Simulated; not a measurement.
# AlP: a single-point run

Wanted: a converged single-point run for AlP, and a check of what comes out. The structure is shown as the input types it.

The COD entry's cell or inner coordinates are ideal or old and differ from later refinements, so a difference from it is no clean test against experiment.

Program: an electronic-structure code. Level of theory: DFT, PBE, all-electron LAPW, scalar-relativistic. These are calculated values, not measurements.

1 further run of the same task is left out (it didn't finish).

## (1) The starting structure

It takes space group F-43m (No. 216, cubic). Conventional cell: a = 5.451 Å, b = 5.451 Å, c = 5.451 Å, α = 90.00°, β = 90.00°, γ = 90.00°. Around Al (site symmetry -43m) lie 4 P at 2.36 Å. Around P (site symmetry -43m) lie 4 Al at 2.36 Å.

As a file:

```cif
data_structure
_symmetry_space_group_name_H-M 'F-43m'
_symmetry_Int_Tables_number 216
_cell_length_a 5.4510
_cell_length_b 5.4510
_cell_length_c 5.4510
_cell_angle_alpha 90.000
_cell_angle_beta 90.000
_cell_angle_gamma 90.000
_cell_volume 161.97
loop_
_atom_site_label
_atom_site_type_symbol
_atom_site_symmetry_multiplicity
_atom_site_Wyckoff_symbol
_atom_site_fract_x
_atom_site_fract_y
_atom_site_fract_z
_atom_site_occupancy
Al1 Al 4 a 0.00000 0.00000 0.00000 1
P1 P 4 c 0.25000 0.25000 0.25000 1
```

## (2) The run

input.yaml

```yaml
crystal:
  lattice:
    - [0.0, 2.7255, 2.7255]
    - [2.7255, 0.0, 2.7255]
    - [2.7255, 2.7255, 0.0]
  atoms:
    - { symbol: Al, position: [0.0, 0.0, 0.0] }
    - { symbol: P, position: [0.75, 0.75, 0.75] }
kpoints:
  mp_grid: { grid: [13, 13, 13] }
scf:
  occupations: { method: fermi_dirac, width: 0.03 }
hamiltonian:
  xc: pbe
  pseudopotentials:
    kind: all_electron
    lapw: { basis_error: 0.00025, muffin_tin_radii: { P: 0.708, Al: 0.708 } }
output:
  forces: true
  stress: true
  eigenvalues: true
```

Standard output:

```text
LAPW: plane waves up to 15.744 Å⁻¹, error target 2.5e-4 eV per atom; small_component_spin mean_spin; Al in spheres of 0.708 Å, 11 of its electrons in bands, Dirac shells []; P in spheres of 0.708 Å, 13 of its electrons in bands, Dirac shells []
Engine: dft
Pseudopotentials: kind: all_electron
Pseudopotential: Al, LAPW, valence charge 11, Koelling and Harmon's equation, gaussian nucleus
Pseudopotential: P, LAPW, valence charge 13, Koelling and Harmon's equation, gaussian nucleus
Functional definition: PBE
  parameter kappa = 0.804
  parameter beta = 0.06672455060314922
  exchange = pbe_x(kappa = kappa, mu = beta*pi^2/3)
  correlation = pbe_c(beta = beta)
Error: memory limit exceeded: the `scf loop` phase needs 2.98 GiB against the run's memory maximum of 2.50 GiB; largest carriers: full-potential basis 2.46 GiB, unmodelled-tail allowance 0.28 GiB, full-potential band sums 0.07 GiB, wavefunctions 0.06 GiB, density mixer 0.04 GiB; a smaller basis.ecutwfc or, where none is typed, a larger hamiltonian.pseudopotentials.lapw.basis_error lowers the `full-potential` rows, and so do fewer k-points and bands; a spill directory would not be enough: with 84 of 84 wavefunction blocks spilled the largest phase would still need 2.93 GiB
with nothing else changed it takes a maximum of at least 2.98 GiB, with nothing to spare, and 3.28 GiB leaves up to a tenth: --max-ram 3.28GiB where that set the maximum, else more of the term that did, and with no share typed, where 3.28 GiB is over 0.88 of the host's memory or its container's limit, a share of 0.88 or more that holds the maximum too (--max-ram-frac F), where one does; The budget is ten elevenths of this run's memory maximum, which was set by `override`, `--max-ram`. Only more of that lifts it, as far as the next of its terms, where there is one: `probe`, the memory found free on the host or within its container's limit (plus what this process already holds); `hard-limit-fraction`, `--max-ram-frac`'s share of the host's memory or its container's limit, at most the whole. Or run on fewer --threads (every phase holds memory for each worker), or reduce the deck (k-points, bands, cutoff, basis.xc_grid; a resume cannot: its deck is fixed); --dry-run prints the memory plan (there is none under scf.eigensolver.kind: dense, nor of a phonons: deck that is refused for the q-mesh of its integrals; under relax.cell it leaves out what runs after the relaxation; the manual's page Python interface lists what else it leaves out, under The engine at run.memory_plan())
```

It took 0.52 s on 1 thread, shared host.

## (3) Diagnosis

Nothing was computed: the input was turned down at the start. It says: «memory limit exceeded: the `scf loop` phase needs 2.98 GiB against the run's memory maximum of 2.50 GiB; largest carriers: full-potential basis 2.46 GiB, unmodelled-tail allowance 0.28 GiB, full-potential band sums 0.07 GiB ...»

The job doesn't fit into the memory allowed. It asks for 2.98 GiB, and 2.50 GiB are there.

What to do: give it more memory, or shrink what the message names as the largest carriers.

## (4) Summary of results

```
quantity              value
  ending            refused
   cause  not enough memory
```

**Reading.** Nothing from this run should be quoted.
